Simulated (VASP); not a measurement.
Set up this calculation in VASP 6.6.1, as the native input.

- Task: single point
- Functional: PBE
- Potentials or basis: VASP PAW PBE potentials, release 64 (Mg, O)
- Cutoff: 520 eV
- k mesh: 6 × 6 × 6
- Occupations: gaussian, width 0.02 eV
- Spin: no spin polarisation
- Dipole correction: no
- Further INCAR settings: ALGO = Fast; EDIFF = 1e-06; NBANDS = 40

The structure of MgO2 lies in POSCAR:

```
MgO2
1.0
    4.8949360929      0.0000000000      0.0000000000
    0.0000000000      4.8949360929      0.0000000000
    0.0000000000      0.0000000000      4.8949360929
Mg O
4 8
Direct
    0.0000000000      0.5000000000      0.5000000000
    0.5000000000      0.5000000000      0.0000000000
    0.5000000000      0.0000000000      0.5000000000
    0.0000000000      0.0000000000      0.0000000000
    0.4114909327      0.0885090673      0.9114909327
    0.0885090673      0.9114909327      0.4114909327
    0.9114909327      0.4114909327      0.0885090673
    0.5885090673      0.5885090673      0.5885090673
    0.4114909327      0.4114909327      0.4114909327
    0.0885090673      0.5885090673      0.9114909327
    0.9114909327      0.0885090673      0.5885090673
    0.5885090673      0.9114909327      0.0885090673
```

The cell is a database's computed one.

The input as run:

INCAR

```
SYSTEM = MgO2
ALGO = Fast
EDIFF = 1E-6
ENCUT = 520
GGA = PE
ISIF = 2
ISMEAR = 0
LASPH = .True.
LCHARG = .False.
LREAL = .False.
LWAVE = .False.
NBANDS = 40
NELM = 80
PREC = Accurate
SIGMA = 0.02
```

KPOINTS

```
k-points
0
Gamma
  6 6 6
  0 0 0
```

Potentials or basis: VASP PAW PBE potentials, release 64 (Mg, O).

The run is started by

```console
$ cat potpaw_PBE.64/Mg/POTCAR potpaw_PBE.64/O/POTCAR > POTCAR
$ mpirun -np 1 vasp_std > vasp.out
```

It gave:

```
Pressure               : -0.3 GPa
Largest force          : 0.164 eV/Å
Band gap on the k mesh : 3.85 eV, indirect (least direct gap 3.95 eV)
```

Run time: 44 s on 1 thread of Intel(R) Xeon(R) 6975P-C (Granite Rapids), on a shared host, peak memory 0.24 GiB.
